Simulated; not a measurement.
Set up this calculation, as the native input.

```yaml
Task: relaxation of cell and atoms
Functional: r2SCAN
Dispersion: rVV10
Potentials_or_basis: built-in PAW
Cutoff: "500 eV (not typed: the program's choice for these potentials)"
k_mesh: 7 × 7 × 7
Occupations: fermi-dirac, width 0.05 eV
Spin: no spin polarisation
```

Crystal: Sn2Ir.

```
CELL_PARAMETERS angstrom
0.00000 3.16900 3.16900
3.16900 0.00000 3.16900
3.16900 3.16900 0.00000
ATOMIC_POSITIONS crystal
Ir 0.00000 0.00000 0.00000
Sn 0.75000 0.75000 0.75000
Sn 0.25000 0.25000 0.25000
```

One way to write it, as run:

input.yaml

```yaml
crystal:
  lattice:
    - [0.0, 3.169, 3.169]
    - [3.169, 0.0, 3.169]
    - [3.169, 3.169, 0.0]
  atoms:
    - { symbol: Ir, position: [0.0, 0.0, 0.0] }
    - { symbol: Sn, position: [0.75, 0.75, 0.75] }
    - { symbol: Sn, position: [0.25, 0.25, 0.25] }
hamiltonian:
  xc: r2scan
  pseudopotentials: { kind: paw }
  dispersion: rvv10
kpoints:
  mp_grid: { grid: [7, 7, 7] }
scf:
  occupations: { method: fermi_dirac, width: 0.05 }
output:
  forces: true
  stress: true
  eigenvalues: true
relax:
  f_tol: 0.01
  max_steps: 40
  cell: { stress_tol: 0.05 }
```

Potentials or basis: built-in PAW.

Launch:

```bash
$ dft run input.yaml --threads 2 --pin off --max-ram 5632MiB --backend cpu --events-out ev --progress --plain --runs-dir out
```

Results of the run:

The relaxed volume is 21.23 Å³/atom and the relaxed cell is a = 4.482 Å, b = 4.482 Å, c = 4.482 Å, α = 60.00°, β = 60.00°, γ = 60.00°. The space group after relaxing (to 0.05 Å) is Fm-3m (No. 225), the energy gained by relaxing is 0.0 meV/atom and the ionic steps are 3. The pressure after relaxing is 0.0 GPa and the band gap on the k mesh is none (metal or under the smearing width).

Caveat: the plane-wave basis is chosen anew once the cell has moved, so the energies of steps on either side of that aren't comparable; pairwise dispersion overbinds metals, which lowers pressure and volume; the PAW data sets come from PBE, with cores solved anew for the run's functional, which leaves a small shift of forces and pressure.

Wall time 22 s on 2 threads of Arm Neoverse V1, with other jobs on the host, peak memory 0.65 GiB.
